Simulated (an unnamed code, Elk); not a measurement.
# Density of states of BaTiO3

Space group P4/mmm (No. 123). a = 4.000 Å, b = 4.000 Å, c = 4.018 Å, α = 90.00°, β = 90.00°, γ = 90.00°
| atom | site | symmetry | x | y | z |
| --- | --- | --- | --- | --- | --- |
| Ba | 1a | 4/mmm | 0.0000 | 0.0000 | 0.0000 |
| Ti | 1d | 4/mmm | 0.5000 | 0.5000 | 0.5000 |
| O | 1c | 4/mmm | 0.5000 | 0.5000 | 0.0000 |
| O | 2e | mmm. | 0.5000 | 0.0000 | 0.5000 |

The runs use the primitive cell with vectors (4.000, 0.000, 0.000), (0.000, 4.000, 0.000), (0.000, 0.000, 4.018) Å, to which the k mesh refers.

The cell is COD entry 2100860, as deposited and not checked against the literature; nothing was relaxed.

Spin–orbit coupling is left out, though it moves levels of the heavy atoms by tenths of an eV or more.

All numbers below come from DFT, PBE, all-electron APW+lo, Dirac cores, scalar-relativistic bands (Elk 11.2.3 with local patches).

Sampling and basis: a Γ-centred 7×7×7 k mesh, Fermi–Dirac smearing of 0.0544 eV, R·Kmax = 8 on the mean sphere radius, lmax = 10, no spin polarisation; local orbitals for empty d or f shells were added to the species files; the unnamed code's LAPW agrees with Elk's plain run of this crystal within 0.15 eV in the gap (where the two part, Elk's levels and gaps are left out).

States per eV and cell, averaged over 0.4 eV, from -10.6 to 6.9 eV, with energies (bin centres) from the valence-band top; empty bins are left out. The partial columns, the largest 5 alone, are parts inside the muffin-tin spheres by angular momentum, or the part between the spheres (interstitial), summed over atoms of an element.

```
E (eV)  total   O p  interstitial  Ti d  Ba p  Ba d
 -10.5   0.64  0.02          0.20  0.00  0.41  0.00
 -10.1   4.32  0.09          1.24  0.01  2.88  0.00
  -9.7   7.79  0.12          2.09  0.01  5.40  0.00
  -9.3   2.81  0.02          0.70  0.00  2.01  0.00
  -4.7   0.01  0.00          0.00  0.00  0.00  0.00
  -4.3   1.10  0.53          0.40  0.10  0.00  0.00
  -3.9   2.86  1.37          1.01  0.35  0.01  0.01
  -3.6   3.62  1.71          1.24  0.54  0.03  0.01
  -3.2   4.15  1.99          1.45  0.52  0.06  0.02
  -2.8   5.46  2.68          2.03  0.41  0.14  0.05
  -2.4   6.05  2.89          2.23  0.48  0.28  0.06
  -2.0   3.83  1.89          1.39  0.31  0.16  0.03
  -1.6   2.96  1.65          1.03  0.14  0.04  0.02
  -1.2   3.45  2.08          1.15  0.08  0.05  0.02
  -0.9   6.48  4.07          2.02  0.13  0.13  0.04
  -0.5   5.03  3.29          1.48  0.08  0.10  0.02
  -0.1   1.68  1.15          0.48  0.01  0.01  0.01
   0.3   0.03  0.02          0.01  0.00  0.00  0.00
   1.8   0.30  0.01          0.07  0.21  0.00  0.00
   2.2   1.22  0.08          0.28  0.85  0.00  0.01
   2.6   1.79  0.16          0.38  1.23  0.00  0.01
   3.0   2.81  0.33          0.52  1.92  0.00  0.01
   3.4   4.89  0.65          0.80  3.39  0.01  0.02
   3.8   3.81  0.48          0.58  2.70  0.01  0.02
   4.1   1.48  0.13          0.18  1.13  0.00  0.00
   4.5   1.31  0.08          0.13  1.03  0.00  0.00
   4.9   1.43  0.12          0.15  1.08  0.00  0.00
   5.3   1.09  0.12          0.14  0.76  0.00  0.02
   5.7   1.18  0.14          0.25  0.67  0.00  0.06
   6.1   1.57  0.22          0.38  0.80  0.00  0.10
   6.5   1.82  0.27          0.51  0.79  0.00  0.17
   6.8   2.08  0.32          0.70  0.71  0.00  0.27
```

Question: Which of the resolved shells contributes most in the top eV of the valence band?

Answer: O p, with 65 % of all states there; Ba p follows with 2 %.

Question: Where is the centre of the filled Ti d states between -14 eV and the top of the filled states?

Answer: -2.85 eV from the valence-band top.

Wall-clock times with 5 atoms in the input: unnamed code, 29 s on 2 threads of Intel Xeon 6975P-C (Granite Rapids). The hosts were shared, so the times are rough. The unnamed code was a development build.
